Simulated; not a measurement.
## AgI, space group P2_1/m: the levels without and with spin-orbit coupling

Program: an electronic-structure code through its Python package.

`run_soc.py`:
```python
"""Levels of AgI without and with spin-orbit coupling."""

from dataclasses import dataclass

import dft


@dataclass(frozen=True)
class Settings:
    occupations: str = "fixed"
    kmesh: tuple[int, ...] = (6, 4, 4)
    functional: str = "lda"


cfg = Settings()


def main() -> None:
    agi = (
        dft.Lattice.from_parameters(4.001, 4.067, 5.545, alpha=90.0, beta=100.55, gamma=90.0)
        .atom("Ag", [0.15, 0.25, 0.23])
        .atom("Ag", [0.85, 0.75, 0.77])
        .atom("I", [0.308, 0.25, 0.695])
        .atom("I", [0.692, 0.75, 0.305])
    )

    calculation = (
        agi.calculation()
        .basis(31 * dft.Ry)
        .occupations(cfg.occupations)  # no smearing
        .kpoints(*cfg.kmesh)  # the mesh must be finer for metals
        .functional(cfg.functional)
        .band_table()
    )
    for label, variant in (("scalar-relativistic", calculation), ("spin-orbit", calculation.spin(soc=True))):
        report = variant.run().report
        zero = report["band_edges_ev"][0] if report.get("band_edges_ev") else report["fermi_energy_ev"]
        near = [round(e - zero, 3) for e in report["eigenvalues_ev"][0] if abs(e - zero) < 3]
        print(label)
        print("  band edges (eV):", [round(e, 3) for e in report.get("band_edges_ev") or []] or "none reported")
        print("  levels at k =", report["kpoints_frac"][0], "within 3 eV of the zero:", near)


if __name__ == "__main__":
    main()
```

`python run_soc.py` gives:
```text
scalar-relativistic
  band edges (eV): [13.981, 14.495]
  levels at k = [0.0, 0.0, 0.0] within 3 eV of the zero: [-2.7, -2.686, -1.841, -1.617, 0.573, 1.651]
RunWarning: iter 1: σ=0 fill of 72 bands saw a band overlap (occupied 14.2587 eV > unoccupied 14.1815 eV) — on an unconverged iterate often a transient of an unconverged empty band; one that stands [...]
spin-orbit
  band edges (eV): [14.073, 14.498]
  levels at k = [0.0, 0.0, 0.0] within 3 eV of the zero: [-2.945, -2.945, -2.721, -2.721, -2.059, -2.059, -1.43, -1.43, 0.492, 0.492, 1.582, 1.582]
```
(Warnings from the package without file and line, shortened.)

What to keep in mind:
- The structure is a deposited one; some such entries were measured under pressure or heat, so a shift against it needn't be the functional's error alone.
- Gaps and levels are Kohn-Sham values on a finite set of k-points.
- With spin-orbit coupling each level holds one electron and, with inversion or at time-reversal points, comes in pairs; a window in energy can cut a split set.
- Timing: 63 s on 1 thread of Arm Neoverse V2 (shared host), peak memory 0.88 GiB.
